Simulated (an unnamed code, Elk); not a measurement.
# Core holes on F in BaF2

```xyz
3
Lattice="0.0000 3.1000 3.1000 3.1000 0.0000 3.1000 3.1000 3.1000 0.0000" Properties=species:S:1:pos:R:3 pbc="T T T"
Ba    0.0000    0.0000    0.0000
F     1.5500    1.5500    1.5500
F     4.6501    4.6501    4.6501
```

The cell is entry 9009004 of the Crystallography Open Database, unrelaxed.

All numbers are PBEsol results (scalar-relativistic) from Elk 11.2.3 (with local patches), with a Γ-centred 6×6×6 k mesh, Fermi–Dirac smearing of 0.027 eV, R·Kmax = 7, lmax = 8, sphere radii Ba 2.81, F 2.00 bohr, no spin polarisation. Methods: all-electron APW+lo with Dirac cores.

Spin–orbit coupling is left out of the bands (the Dirac cores keep it), which matters for the heavy atoms. The Elk basis is close to the shipped one, so empty levels can be off by a tenth of an eV or more.

Part or all of an electron is taken from a core state of atom 2 (F) and put into the lowest empty bands, so the cell stays neutral. The hole repeats at 4.4 Å and is shared by both spins, which makes its energy higher than that of a spin-polarised hole, most of all for deep s shells.

```json
{"hole": "0.50 in 1s", "ground-state level below the valence top (eV)": "648.69", "ΔE per electron (eV)": "674.06", "level below the new Fermi level (eV)": "692.45", "valence charge drawn into the sphere (e)": "0.369"}
{"hole": "1.00 in 1s", "ground-state level below the valence top (eV)": "648.69", "ΔE per electron (eV)": "692.56", "level below the new Fermi level (eV)": "?", "valence charge drawn into the sphere (e)": "?"}
```

**Question.** Give the missing entry: row "1.00 in 1s", column "valence charge drawn into the sphere (e)".

**Answer.** 0.641.

**Question.** What belongs in the row "1.00 in 1s", column "level below the new Fermi level (eV)"?

**Answer.** 729.74.

**Question.** What does the unnamed code give on PAW files with a hole dataset, in the same cell and mesh (cutoff 420 eV, files made under PBE, valence without spin)?

**Answer.** 1s 682.48 eV. The two programs treat the hole's spin and the core's relativity in different ways, so their absolute values needn't agree.

Wall times with 3 atoms in the input: unnamed code, 3.6 s, on one thread of Arm Neoverse V2. The times give a sense of scale. The hosts were shared, and the unnamed code was a development build.
